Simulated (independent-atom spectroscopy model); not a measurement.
k-ratios are calculated against notional pure-element standards by Monte Carlo with 8000 tracks; absorption is included, secondary fluorescence is not, and H to Be give no line.

Question: At 10 keV and take-off angle 40° a compound of density 6.358 g/cm³ gives the k-ratios Tl Mα 0.593, Sn Lα 0.175, S Kα 0.196. It holds only these elements. What is its simplest formula?

Answer: The composition follows by iterating the matrix correction: Tl₂SnS₃, with mass fractions Tl 65.5 %, Sn 19.0 %, S 15.4 %. The matrix corrections, mass fraction over k-ratio, are Tl 1.11, Sn 1.09, S 0.79; the escaping fractions of the generated X-rays are Tl 0.89, Sn 0.86, S 0.89.

Run: 0.36 s of CPU time on 1 thread of Intel(R) Xeon(R) Processor @ 2.60GHz (shared host), peak memory 0.87 GiB. The time includes the standards where they had not yet been cached.
